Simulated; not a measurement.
Crystal: SrSi.

```
Sr Si
1.0
     2.41500   -5.66500    0.00000
     2.41500    5.66500    0.00000
     0.00000    0.00000    4.04000
Sr Si
2 2
Direct
  0.36000 0.64000 0.25000
  0.64000 0.36000 0.75000
  0.06600 0.93400 0.25000
  0.93400 0.06600 0.75000
```

```yaml
Program: an electronic-structure code
Task: single point
Functional: PBEsol
Potentials_or_basis: built-in PAW
Cutoff: "420 eV (not typed: the program's choice for these potentials)"
k_mesh: 6 × 6 × 7
Occupations: fermi-dirac, width 0.05 eV
Spin: no spin polarisation
```

On this cell: pressure -1.7 GPa; largest force 0.294 eV/Å; band gap on the k mesh none (metal or under the smearing width).

The same run follows on a disturbed copy (atoms moved at random, drawn with an rms of 0.05 Å):

```xyz
4
Lattice="2.4150 -5.6650 0.0000 2.4150 5.6650 0.0000 0.0000 0.0000 4.0400" Properties=species:S:1:pos:R:3 pbc="T T T"
Sr    2.4395    1.6186    1.0056
Sr    2.4355   -1.6084    3.0262
Si    2.4243    4.9065    1.0080
Si    2.3792   -4.9080    3.0066
```

Question: What changes?

Answer: The energy (extrapolated to zero smearing) moves by +6.1 meV/atom; pressure -1.8 GPa; largest force 0.459 eV/Å; band gap on the k mesh none (metal or under the smearing width).

Forces on the atoms (eV/Å):
```
Sr  -0.140 -0.267 -0.037
Sr  -0.058  0.244 -0.001
Si   0.026  0.430 -0.086
Si   0.173 -0.406  0.124
```

Stress tensor (GPa, compression positive):
```
-1.76  0.03  0.01
 0.03 -1.87  0.15
 0.01  0.15 -1.70
```

Caveats: the PAW data sets come from PBE, with cores solved anew for the run's functional, which leaves a small shift of forces and pressure.

Timing: of two timed runs behind this (PBEsol single point; inputs of 4 atoms), the shorter needed 3.5 s of wall time and the longer 15 s, on 2 threads of AMD EPYC 7R13 (Zen 3). Launch command: `dft run input.yaml --threads 2 --pin off --max-ram 5632MiB --backend cpu --events-out ev --progress --plain --runs-dir out`. The hosts were shared, so the times are rough. The program was a development build.
